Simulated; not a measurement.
## MoS2: the effect of functional

The system is MoS2.

```xyz
3
Lattice="1.5586 0.8999 6.0669 -1.5586 0.8999 6.0669 0.0000 -1.7998 6.0669" Properties=species:S:1:pos:R:3 pbc="T T T"
Mo    0.0000    0.0000    0.0000
S     0.0000    0.0000    7.5897
S     0.0000    0.0000    4.5502
```

Measurements of this composition are mostly on another form, of space group No. 194.

The cell isn't the ideal one: volume scaled by 0.96.

Alike in all runs:

* Program: an electronic-structure code
* Task: single point
* Potentials or basis: all-electron LAPW, scalar-relativistic
* Cutoff: 253 eV (chosen from the basis error)
* Basis error allowed: 0.002 eV/atom
* k mesh: 10 × 10 × 10
* Occupations: fermi-dirac, width 0.05 eV
* Spin: no spin polarisation

| functional | gap on the mesh (eV) | pressure (GPa) | largest force (eV/Å) |
| --- | --- | --- | --- |
| LDA | 0.84 | 4.4 | 0.82 |
| PBEsol | 0.87 | 7.3 | 1.00 |
| r2SCAN | ? | ? | ? |

Q: What does the run with functional r2SCAN give?

A: gap on the mesh 1.03 eV; pressure 11.7 GPa; largest force 1.12 eV/Å.

Caveats: forces of over 1 eV/Å show positions far from the minimum, so gaps and moduli don't describe the material at rest (some runs).

A k mesh can miss the band edges.

Wall time of the runs with 3 atoms in the input: PBEsol single point, 48 s; LDA single point, 48 s; r2SCAN single point, 49 s. They ran on 2 threads of Arm Neoverse V1. The times give a sense of scale, and aren't a controlled comparison. The hosts were shared, so the times are rough. The program was a development build.
